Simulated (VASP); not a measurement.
# GeAs (I4mm) in VASP: relaxation of cell and atoms with LDA

Aim: the relaxation of cell and atoms of GeAs with LDA.

Everything below comes from runs of VASP 6.6.1. Logs are shortened: lines on timing, memory, paths and dates and some standing lists are left out, and cuts for length are marked.

### 1 The crystal as given

It takes space group I4mm (No. 107, tetragonal). The conventional cell has a = 3.715 Å, b = 3.715 Å, c = 5.832 Å, α = 90.00°, β = 90.00°, γ = 90.00°. Around Ge (site symmetry 4mm) lie 5 As at 2.41 to 2.67 Å. As (site symmetry 4mm) has 5 Ge at 2.41 to 2.67 Å as nearest neighbours.

Measurements of this composition are mostly on another form, of space group No. 12.

### 2 Relaxation of cell and atoms, LDA

The input, INCAR:

```
PREC = Accurate
ENCUT = 600
EDIFF = 1E-7
ISMEAR = 0
SIGMA = 0.1
LREAL = F
LASPH = T
NELM = 100
ALGO = Normal
ISIF = 3
LWAVE = F
LCHARG = F
GGA = CA
IBRION = 2
NSW = 100
EDIFFG = -0.05
```

The input, KPOINTS:

```
Automatic mesh
0
Gamma
  8 8 8
```

The input, POSCAR:

```
GeAs
1.0
   -1.8575000000      1.8575000000      2.9160000000
    1.8575000000     -1.8575000000      2.9160000000
    1.8575000000      1.8575000000     -2.9160000000
Ge As
1 1
Direct
    0.0000000000      0.0000000000      0.0000000000
    0.4140000000      0.4140000000      0.0000000000
```

Potentials or basis: VASP PAW LDA potentials, release 64 (Ge_d, As).

Command:

```sh
> cat potpaw_LDA.64/Ge_d/POTCAR potpaw_LDA.64/As/POTCAR > POTCAR
> mpirun -np 1 vasp_std > vasp.out
```

OUTCAR:

```text
PREC = Accurate
   ENCUT = 600
   EDIFF = 1E-7
   ISMEAR = 0
   LREAL = F
   LASPH = T
   NELM = 100
   ISIF = 3
   GGA = CA
   IBRION = 2
   NSW = 100
   EDIFFG = -0.05

 ion  position               nearest neighbor table
   1  0.000  0.000  0.000-   2 2.41   2 2.67   2 2.67   2 2.67   2 2.67
   2  0.414  0.414  0.000-   1 2.41   1 2.67   1 2.67   1 2.67   1 2.67

  LATTYP: Found a body centered tetragonal cell.
 ALAT       =     3.7150000000
 C/A-ratio  =     1.5698519515

  Lattice vectors:

 A1 = (  -1.8575000000,   1.8575000000,   2.9160000000)
 A2 = (   1.8575000000,  -1.8575000000,   2.9160000000)
 A3 = (   1.8575000000,   1.8575000000,  -2.9160000000)

Analysis of symmetry for initial positions (statically):
=====================================================================
 Subroutine PRICEL returns:
 Original cell was already a primitive cell.

 Routine SETGRP: Setting up the symmetry group for a
 body centered tetragonal supercell.

 Subroutine GETGRP returns: Found  8 space group operations
 (whereof  8 operations were pure point group operations)
 out of a pool of 16 trial point group operations.

The static configuration has the point symmetry C_4v.

Analysis of symmetry for dynamics (positions and initial velocities):
=====================================================================
 Subroutine PRICEL returns:
 Original cell was already a primitive cell.

 Routine SETGRP: Setting up the symmetry group for a
 body centered tetragonal supercell.

 Subroutine GETGRP returns: Found  8 space group operations
 (whereof  8 operations were pure point group operations)
 out of a pool of 16 trial point group operations.

The dynamic configuration has the point symmetry C_4v.

 Subroutine INISYM returns: Found  8 space group operations
 (whereof  8 operations are pure point group operations),
 and found     1 'primitive' translations

----------------------------------------------------------------------------------------

                                     Primitive cell

  volume of cell :      40.2444

  direct lattice vectors                    reciprocal lattice vectors
    -1.857500000  1.857500000  2.916000000     0.000000000  0.269179004  0.171467764
     1.857500000 -1.857500000  2.916000000     0.269179004  0.000000000  0.171467764
     1.857500000  1.857500000 -2.916000000     0.269179004  0.269179004  0.000000000

  length of vectors
     3.924750756  3.924750756  3.924750756     0.319152832  0.319152832  0.380676598

  position of ions in fractional coordinates (direct lattice)
     0.000000000  0.000000000  0.000000000
     0.414000000  0.414000000  0.000000000

  ion indices of the primitive-cell ions
   primitive index   ion index
                 1           1
                 2           2

----------------------------------------------------------------------------------------

 KPOINTS: Automatic mesh

Automatic generation of k-mesh.
 Grid dimensions read from file:
 generate k-points for:    8    8    8

 Generating k-lattice:

  Cartesian coordinates                     Fractional coordinates (reciprocal lattice)
     0.000000000  0.033647376  0.021433471     0.125000000  0.000000000  0.000000000
     0.033647376  0.000000000  0.021433471     0.000000000  0.125000000  0.000000000
     0.033647376  0.033647376  0.000000000     0.000000000  0.000000000  0.125000000

  Length of vectors
     0.039894104  0.039894104  0.047584575

  Shift w.r.t. Gamma in fractional coordinates (k-lattice)
     0.000000000  0.000000000  0.000000000

 Subroutine IBZKPT returns following result:
 ===========================================

 Found     59 irreducible k-points:

 Following reciprocal coordinates:
            Coordinates               Weight
  0.000000  0.000000  0.000000      1.000000
  0.125000  0.000000  0.000000      8.000000
  0.250000  0.000000  0.000000      8.000000
  0.375000  0.000000  0.000000      8.000000
  0.500000  0.000000  0.000000      4.000000
  0.125000  0.125000  0.000000      8.000000
[... 16 lines left out ...]
  0.250000  0.125000  0.125000     16.000000
  0.375000  0.125000  0.125000      8.000000
 [... further k-points ...]
   k-points           NKPTS =     59   k-points in BZ     NKDIM =     59   number of bands    NBANDS=     13
   number of dos      NEDOS =    301   number of ions     NIONS =      2
   total plane-waves  NPLWV =  32768
   dimension x,y,z NGX =    32 NGY =   32 NGZ =   32
   dimension x,y,z NGXF=    64 NGYF=   64 NGZF=   64
   ions per type =               1   1
   NGX,Y,Z   is equivalent  to a cutoff of  13.55, 13.55, 13.55 a.u.
   NGXF,Y,Z  is equivalent  to a cutoff of  27.11, 27.11, 27.11 a.u.
 SYSTEM =  unknown system
   PREC   = accura    normal or accurate (medium, high low for compatibility)
   ISTART =      0    job   : 0-new  1-cont  2-samecut
   ICHARG =      2    charge: 1-file 2-atom 10-const
   ISPIN  =      1    spin polarized calculation?
   LNONCOLLINEAR =      F non collinear calculations
   LSORBIT =      F    spin-orbit coupling
   LASPH  =      T    aspherical Exc in radial PAW
   ENCUT  =  600.0 eV  44.10 Ry    6.64 a.u.   7.84  7.84  7.84*2*pi/ulx,y,z
   NELM   =    100;   NELMIN=  2; NELMDL= -5     # of ELM steps
   EDIFF  = 0.1E-06   stopping-criterion for ELM
   LREAL  =      F    real-space projection
   EDIFFG = -.5E-01   stopping-criterion for IOM
   NSW    =    100    number of steps for IOM
   IBRION =      2    ionic relax: 0-MD 1-quasi-New 2-CG
   NFREE  =      1    steps in history (QN), initial steepest desc. (CG)
   ISIF   =      3    stress and relaxation
   ISYM   =      2    0-nonsym 1-usesym 2-fastsym
   POTIM  = 0.5000    time-step for ionic-motion
   TEBEG  =    0.0;   TEEND  =   0.0 temperature during run
   PSTRESS=    0.0 pullay stress
   NELECT =      19.0000    total number of electrons
   NUPDOWN=      -1.0000    fix difference up-down
   EMIN   =  10.00;   EMAX   =-10.00  energy-range for DOS
   EFERMI =   0.00;   METHOD = LEGACY
   ISMEAR =     0;   SIGMA  =   0.10  broadening in eV -4-tet -1-fermi 0-gaus
   EFERMI_NEDOS =   21; number of points for ismear=-14 and -15
   IALGO  =     38    algorithm
   IMIX   =      4    mixing-type and parameters
     AMIX     =   0.40;   BMIX     =  1.00
     AMIX_MAG =   1.60;   BMIX_MAG =  1.00
  volume/ion in A,a.u.               =      20.12       135.79
  Fermi-wavevector in a.u.,A,eV,Ry     =   1.274748  2.408924 22.109226  1.624982
  Thomas-Fermi vector in A             =   2.407499
   LORBIT       =      0    0 simple, 1 ext, 2 COOP (PROOUT), +10 PAW based schemes
   GGA     = CA    functional components
   LHFCALC =     F    Hartree Fock is set to
   AEXX    =    0.0000 exact exchange contribution
   IVDW    =     0    specifies the selected vdW correction
   LEPSILON=     F    determine dielectric tensor
   LRPA    =     F    only Hartree local field effects (RPA)
 conjugate gradient relaxation of ions
 non-spin polarized calculation
 Gauss-broadening in eV      SIGMA  =   0.10
  energy-cutoff  :      600.00
  volume of cell :       40.24
 maximum number of plane-waves:      1372
   NGX = 15   NGY = 15   NGZ = 15

--------------------------------------- Ionic step        1  -------------------------------------------

 number of electron      19.0000007 magnetization

 Free energy of the ion-electron system (eV)
  ---------------------------------------------------
  ext. energy  EPLUGINS =         0.00000000
  ---------------------------------------------------
  free energy    TOTEN  =       -10.48090251 eV

  energy without entropy =      -10.47557637  energy(sigma->0) =      -10.47823944

------------------------ aborting loop because EDIFF is reached ----------------------------------------

  FORCE on cell =-STRESS in cart. coord.  units (eV):
  Direction    XX          YY          ZZ          XY          YZ          ZX
  --------------------------------------------------------------------------------------
  -------------------------------------------------------------------------------------
  Total       -0.9580609     -0.9580609      0.9225397      0.0000000      0.0000000      0.0000000
  in kB      -38.1415681    -38.1415681     36.7274263      0.0000000      0.0000000      0.0000000
  external PRESSURE =     -13.1852366 kB  Pullay stress =       0.0000000 kB

 VOLUME and BASIS-vectors are now :
 -----------------------------------------------------------------------------
  energy-cutoff  :      600.00
  volume of cell :       40.24
      direct lattice vectors                 reciprocal lattice vectors
    -1.857500000  1.857500000  2.916000000     0.000000000  0.269179004  0.171467764
     1.857500000 -1.857500000  2.916000000     0.269179004  0.000000000  0.171467764
     1.857500000  1.857500000 -2.916000000     0.269179004  0.269179004  0.000000000
[... 181 lines left out ...]
 POSITION                                       TOTAL-FORCE (eV/Angst)
 -----------------------------------------------------------------------------------
      0.00000      0.00000      5.84647         0.000000      0.000000     -0.074026
      0.00000      0.00000      2.45040        -0.000000     -0.000000      0.074026
 -----------------------------------------------------------------------------------
    total drift:                               -0.000001     -0.000001      0.000356

  FREE ENERGIE OF THE ION-ELECTRON SYSTEM (eV)
  ---------------------------------------------------
  free  energy   TOTEN  =       -10.5113022475 eV

  energy  without entropy=      -10.5060634312  energy(sigma->0) =      -10.50868284

--------------------------------------- Ionic step        7  -------------------------------------------

 number of electron      19.0000001 magnetization

 Free energy of the ion-electron system (eV)
  ---------------------------------------------------
  ext. energy  EPLUGINS =         0.00000000
  ---------------------------------------------------
  free energy    TOTEN  =       -10.51188717 eV

  energy without entropy =      -10.50662660  energy(sigma->0) =      -10.50925689

 E-fermi :   5.9702     XC(G=0): -10.8930

 val. band max:        5.9561862269   @ k =   0.2500   0.2500   0.0000
 cond. band min:       5.9944825296   @ k =  -0.1250   0.2500   0.1250
 fundamental gap:      0.0382963027
 Fermi energy:         5.9702260777

 k-point     1 :       0.0000    0.0000    0.0000
  band No.  band energies     occupation
      1     -18.8487      2.00000
      2     -18.8439      2.00000
      3     -18.8437      2.00000
      4     -18.8276      2.00000
      5     -18.8276      2.00000
      6      -8.3220      2.00000
      7       3.4986      2.00000
      8       4.7999      2.00000
      9       4.7999      2.00000
     10       5.3204      2.00000
     11       9.4417      0.00000
     12      10.7082      0.00000
     13      10.7082      0.00000

 k-point     2 :       0.1250    0.0000    0.0000
  band No.  band energies     occupation
      1     -18.8497      2.00000
      2     -18.8442      2.00000
      3     -18.8419      2.00000
      4     -18.8275      2.00000
      5     -18.8268      2.00000
      6      -8.1063      2.00000
      7       1.8779      2.00000
      8       4.8624      2.00000
      9       4.9513      2.00000
     10       5.9978      0.69696
     11       8.9628      0.00000
[... 339 lines left out ...]
 k-point    24 :       0.3750    0.1250    0.1250
  band No.  band energies     occupation
      1     -18.8623      2.00000
      2     -18.8414      2.00000
      3     -18.8296      2.00000
      4     -18.8253      2.00000
      5     -18.8244      2.00000
      6      -5.2705      2.00000
      7      -2.9226      2.00000
      8       2.2413      2.00000
      9       2.9064      2.00000
     10       5.0772      2.00000
     11       7.6082      0.00000
     12      11.8920      0.00000
     13      12.3533      0.00000

 [... further k-points ...]

------------------------ aborting loop because EDIFF is reached ----------------------------------------

  FORCE on cell =-STRESS in cart. coord.  units (eV):
  Direction    XX          YY          ZZ          XY          YZ          ZX
  --------------------------------------------------------------------------------------
  -------------------------------------------------------------------------------------
  Total        0.0250374      0.0250374      0.0034788      0.0000000      0.0000000      0.0000000
  in kB        1.0229528      1.0229528      0.1421341      0.0000000      0.0000000      0.0000000
  external PRESSURE =       0.7293466 kB  Pullay stress =       0.0000000 kB

 VOLUME and BASIS-vectors are now :
 -----------------------------------------------------------------------------
  energy-cutoff  :      600.00
  volume of cell :       39.21
      direct lattice vectors                 reciprocal lattice vectors
    -1.829627653  1.829627653  2.928589072     0.000000000  0.273279647  0.170730679
     1.829627653 -1.829627653  2.928589072     0.273279647  0.000000000  0.170730679
     1.829627653  1.829627653 -2.928589072     0.273279647  0.273279647  0.000000000

 POSITION                                       TOTAL-FORCE (eV/Angst)
 -----------------------------------------------------------------------------------
      0.00000      0.00000      5.83082         0.000000      0.000000     -0.020190
      0.00000      0.00000      2.45123        -0.000000     -0.000000      0.020190
 -----------------------------------------------------------------------------------
    total drift:                               -0.000001     -0.000001      0.000523

  FREE ENERGIE OF THE ION-ELECTRON SYSTEM (eV)
  ---------------------------------------------------
  free  energy   TOTEN  =       -10.5118871683 eV

  energy  without entropy=      -10.5066266040  energy(sigma->0) =      -10.50925689

 reached required accuracy - stopping structural energy minimisation
```

It took 94 s on 1 thread of Intel Xeon Platinum 8375C at 2.90GHz (Ice Lake), shared host; peak memory 0.18 GiB.

Results:

```
Free energy                            : -10.5119 eV
Relaxed volume                         : 19.61 Å³/atom
Relaxed cell                           : a = 3.908 Å, b = 3.908 Å, c = 3.908 Å, α = 124.17°, β = 124.17°, γ = 82.92°
Space group after relaxing (to 0.05 Å) : I4mm (No. 107)
Energy gained by relaxing              : 15.5 meV/atom
Ionic steps                            : 7
Pressure after relaxing                : 0.1 GPa
Largest force after relaxing           : 0.020 eV/Å
Band gap on the k mesh                 : none (metal or under the smearing width)
```

Forces on the atoms (eV/Å):
```
Ge   0.000  0.000 -0.020
As   0.000  0.000  0.020
```

Step by step:
```csv
step,energy change (eV),largest force (eV/Å),pressure (GPa),volume (Å³)
1,0.0000,0.5618,-1.32,40.24
2,-0.0188,0.1928,0.42,39.26
3,-0.0293,0.0519,-0.41,39.64
4,-0.0292,0.0609,-0.44,39.65
5,-0.0302,0.0684,0.01,39.36
6,-0.0304,0.0740,0.25,39.19
7,-0.0310,0.0202,0.07,39.21
```

Final structure:
```cif
data_structure
_symmetry_space_group_name_H-M 'P 1'
_symmetry_Int_Tables_number 1
_cell_length_a 3.9079
_cell_length_b 3.9079
_cell_length_c 3.9079
_cell_angle_alpha 124.167
_cell_angle_beta 124.167
_cell_angle_gamma 82.923
_cell_volume 39.21
loop_
_atom_site_label
_atom_site_type_symbol
_atom_site_fract_x
_atom_site_fract_y
_atom_site_fract_z
_atom_site_occupancy
Ge1 Ge 0.99550 0.99550 0.00000 1
As1 As 0.41850 0.41850 0.00000 1
```

Caveat: the relaxation stopped at a loose force limit of 0.05 eV/Å, so its end isn't a converged minimum.
